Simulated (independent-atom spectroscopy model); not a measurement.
Simulated microprobe data: single-scattering Monte Carlo (8000 tracks, Dirac elastic cross sections, Joy-Luo stopping), k-ratios against notional pure-element standards, absorption on the way out, no fluorescence or Coster-Kronig feeding. H to Be give no line.

Q: At 5 keV and take-off angle 52.5° a compound of density 9.546 g/cm³ gives the k-ratios Sr Lα 0.153, Pb Mα 0.840. It holds only these elements. What is its simplest formula?

A: The composition follows by iterating the matrix correction: SrPb₃, with mass fractions Sr 12.4 %, Pb 87.6 %. The matrix corrections, mass fraction over k-ratio, are Sr 0.81, Pb 1.04; the escaping fractions of the generated X-rays are Sr 0.94, Pb 0.96.

Run: 0.31 s of CPU time on 1 thread of Intel(R) Xeon(R) Processor @ 2.60GHz (shared host), peak memory 0.87 GiB. The time includes the standards where they had not yet been cached.
